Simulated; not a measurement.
Input and command of a calculation (plane waves; scalar-relativistic PAW potentials unless the input names others):

```yaml
crystal:
  lattice:
    - [6.3194333884, -10.9455797038, 0.0]
    - [6.3194333884, 10.9455797038, 0.0]
    - [0.0, 0.0, 16.939467192]
  atoms:
    - { symbol: re, position: [0.6666666667, 0.0833333333, 0.0], spin: 3.0 }
    - { symbol: W, position: [0.4157749158, 0.0823858207, 0.0] }
    - { symbol: W, position: [0.1668005658, 0.0836011316, 0.0] }
    - { symbol: W, position: [0.9166109049, 0.0823858207, 0.0] }
    - { symbol: W, position: [0.6676141793, 0.3342250842, 0.0] }
    - { symbol: W, position: [0.416665129, 0.333334871, 0.0] }
    - { symbol: W, position: [0.166669742, 0.333334871, 0.0] }
    - { symbol: W, position: [0.9166109049, 0.3342250842, 0.0] }
    - { symbol: W, position: [0.6663988684, 0.5831994342, 0.0] }
    - { symbol: W, position: [0.416665129, 0.583330258, 0.0] }
    - { symbol: W, position: [0.1668005658, 0.5831994342, 0.0] }
    - { symbol: W, position: [0.9164789122, 0.5829578243, 0.0] }
    - { symbol: W, position: [0.6676141793, 0.8333890951, 0.0] }
    - { symbol: W, position: [0.4157749158, 0.8333890951, 0.0] }
    - { symbol: W, position: [0.1670421757, 0.8335210878, 0.0] }
    - { symbol: W, position: [0.9164789122, 0.8335210878, 0.0] }
    - { symbol: S, position: [0.83187191, 0.165935955, 0.9076579496] }
    - { symbol: S, position: [0.584064045, 0.165935955, 0.9076579496] }
    - { symbol: S, position: [0.3335679146, 0.1667622444, 0.9069308368] }
    - { symbol: S, position: [0.0831943299, 0.1667622444, 0.9069308368] }
    - { symbol: S, position: [0.8334353969, 0.4168707938, 0.9066873531] }
    - { symbol: S, position: [0.5832377556, 0.4164320854, 0.9069308368] }
    - { symbol: S, position: [0.3333333333, 0.4166666667, 0.9070274173] }
    - { symbol: S, position: [0.0831943299, 0.4164320854, 0.9069308368] }
    - { symbol: S, position: [0.8334168974, 0.6667084487, 0.9070110145] }
    - { symbol: S, position: [0.5832377556, 0.6668056701, 0.9069308368] }
    - { symbol: S, position: [0.3335679146, 0.6668056701, 0.9069308368] }
    - { symbol: S, position: [0.0832915513, 0.6667084487, 0.9070110145] }
    - { symbol: S, position: [0.8334353969, 0.9165646031, 0.9066873531] }
    - { symbol: S, position: [0.584064045, 0.91812809, 0.9076579496] }
    - { symbol: S, position: [0.3331292062, 0.9165646031, 0.9066873531] }
    - { symbol: S, position: [0.0832915513, 0.9165831026, 0.9070110145] }
    - { symbol: S, position: [0.83187191, 0.165935955, 0.0923420504] }
    - { symbol: S, position: [0.584064045, 0.165935955, 0.0923420504] }
    - { symbol: S, position: [0.3335679146, 0.1667622444, 0.0930691632] }
    - { symbol: S, position: [0.0831943299, 0.1667622444, 0.0930691632] }
    - { symbol: S, position: [0.8334353969, 0.4168707938, 0.0933126469] }
    - { symbol: S, position: [0.5832377556, 0.4164320854, 0.0930691632] }
    - { symbol: S, position: [0.3333333333, 0.4166666667, 0.0929725827] }
    - { symbol: S, position: [0.0831943299, 0.4164320854, 0.0930691632] }
    - { symbol: S, position: [0.8334168974, 0.6667084487, 0.0929889855] }
    - { symbol: S, position: [0.5832377556, 0.6668056701, 0.0930691632] }
    - { symbol: S, position: [0.3335679146, 0.6668056701, 0.0930691632] }
    - { symbol: S, position: [0.0832915513, 0.6667084487, 0.0929889855] }
    - { symbol: S, position: [0.8334353969, 0.9165646031, 0.0933126469] }
    - { symbol: S, position: [0.584064045, 0.91812809, 0.0923420504] }
    - { symbol: S, position: [0.3331292062, 0.9165646031, 0.0933126469] }
    - { symbol: S, position: [0.0832915513, 0.9165831026, 0.0929889855] }
  host:
    lattice:
      - [3.1597166942, 0.0, 0.0]
      - [-1.5798583471, 2.7363949259, 0.0]
      - [0.0, 0.0, 16.939467192]
    atoms:
      - { symbol: W, position: [0.3333333333, 0.6666666667, 0.0] }
      - { symbol: S, position: [0.6666666667, 0.3333333333, 0.9069626205] }
      - { symbol: S, position: [0.6666666667, 0.3333333333, 0.0930373795] }
basis:
  ecutwfc: 420
  xc_grid: 2
kpoints:
  mp_grid: { grid: [2, 2, 2], shift: [0.0, 0.0, 0.0] }
hamiltonian:
  xc: pbe
  dispersion: d3bj
scf:
  occupations: { method: gaussian, width: 0.01 }
  max_iter: 60
output:
  forces: true
  eigenvalues: true
magnetization:
  spin_polarized: true
```

```bash
dft run input.yaml --threads 4 --pin off --max-ram 10240MiB --backend cpu --events-out ev --progress --plain --runs-dir out
```

**Question.** What will the program do with this input?

**Answer.** The program refuses it, because of an unknown element (crystal.atoms[0].symbol: "Re" → "re"). With the sound run's settings it is accepted.

Abridged log:
```
Error: YAML parse error: error: line 7 column 17: `re` is not an element symbol (H … Og, case-exact)
 --> <input>:7:17
  |
5 |     - [0.0, 0.0, 16.939467192]
6 |   atoms:
7 |     - { symbol: re, position: [0.6666666667, 0.0833333333, 0.0], spin: 3.0 }
  |                 ^ `re` is not an element symbol (H … Og, case-exact)
8 |     - { symbol: W, position: [0.4157749158, 0.0823858207, 0.0] }
9 |     - { symbol: W, position: [0.1668005658, 0.0836011316, 0.0] }
  |
```